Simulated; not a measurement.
## Stress against strain in HgTe

```yaml
crystal:
  lattice:
    - [0.00000, 3.22350, 3.22350]
    - [3.22350, 0.00000, 3.22350]
    - [3.22350, 3.22350, 0.00000]
  atoms:
    - { symbol: Hg, position: [0.00000, 0.00000, 0.00000] }
    - { symbol: Te, position: [0.75000, 0.75000, 0.75000] }
```

Atom numbers follow the list: Hg1, Te2.

The cell is COD entry 1539232, as deposited and not checked against the literature; nothing was relaxed.

No spin–orbit coupling, which matters for the heavy atoms here.

Computed with DFT, PBEsol, all-electron LAPW, scalar-relativistic.

The runs use a Γ-centred 9×9×9 k mesh, Fermi–Dirac smearing of 0.05 eV, basis error target 0.5 meV/atom, no spin polarisation.

The strain is applied along the Cartesian axes of the cell as listed (γ is the engineering shear, twice εxy = εyz = εzx). Fractional coordinates are held (clamped ions).

σ is the change of stress from the unstrained cell, whose pressure is 1.33 GPa (positive in compression); in σ tension is positive, so slopes are stress–strain coefficients at that pressure. In a metal the k mesh adds noise.

Only quantities that a quadratic follows smoothly over the whole series are listed; rougher ones are left out.

```tsv
γ	σxy (GPa)
-0.0200	-0.88
0.0000	0.00
0.0100	0.41
0.0200	0.79
```

(1) Fit the series and read off the stiffness at zero strain.

(2) One run, at γ = -0.0100, is withheld. Predict its row.

## Answers

(1) Least-squares fits y = p0 + p1 x + p2 x² to the rows give σxy (GPa): p1 = 41.8, p2 = -120. So C44 (clamped ions) = 42 GPa.

(2) The fits give -0.43; the run gave -0.43.

Time and hardware: 5 timed runs behind this (inputs of 2 atoms) needed 59 to 82 s of wall time each (median 63 s), on one thread of Arm Neoverse V1 or Intel Xeon Platinum 8488C (Sapphire Rapids). Launch command: `dft run input.yaml --threads 1 --pin off --max-ram 3072MiB --backend cpu --events-out ev --progress --plain --runs-dir out`. The hosts were shared, and the program was a development build.
